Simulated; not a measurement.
The system is YSe.

```
Y Se
1.0
     0.00000    2.85150    2.85150
     2.85150    0.00000    2.85150
     2.85150    2.85150    0.00000
Y Se
1 1
Direct
  0.50000 0.50000 0.50000
  0.00000 0.00000 0.00000
```

```yaml
Program: an electronic-structure code
Task: relaxation of cell and atoms
Functional: RPBE
Potentials_or_basis: built-in PAW
Cutoff: "420 eV (not typed: the program's choice for these potentials)"
k_mesh: 8 × 8 × 8
Occupations: fermi-dirac, width 0.05 eV
Spin: no spin polarisation
```

At the start: volume 23.19 Å³/atom.

Q: Where does the relaxation end?

A: It ends after 4 steps and the volume is 24.69 Å³/atom (+6.5 %); space group Fm-3m (No. 225, to 0.05 Å).

Step by step:
```tsv
step	energy change (eV)	largest force (eV/Å)	volume (Å³)
1	0.0000	0.0000	46.37
2	-0.0457	0.0000	49.54
3	-0.0458	0.0000	49.38
4	-0.0459	0.0000	49.38
```

Final structure:
```
Y Se
1.0
     0.00000    2.91190    2.91190
     2.91190    0.00000    2.91190
     2.91190    2.91190    0.00000
Y Se
1 1
Cartesian
  2.9119 2.9119 2.9119
  0.0000 0.0000 0.0000
```

Caveat: the plane-wave basis is chosen anew once the cell has moved, so the energies of steps on either side of that aren't comparable; the PAW data sets come from PBE, with cores solved anew for the run's functional, which leaves a small shift of forces and pressure.

The RPBE cell relaxation behind this (2 atoms in its input) took 8.8 s of wall time on 2 threads of AMD EPYC 7571, with a peak memory of 0.4 GiB. Launch command: `dft run input.yaml --threads 2 --pin off --max-ram 5632MiB --backend cpu --events-out ev --progress --plain --runs-dir out`. The host was shared with other jobs. The program was a development build.
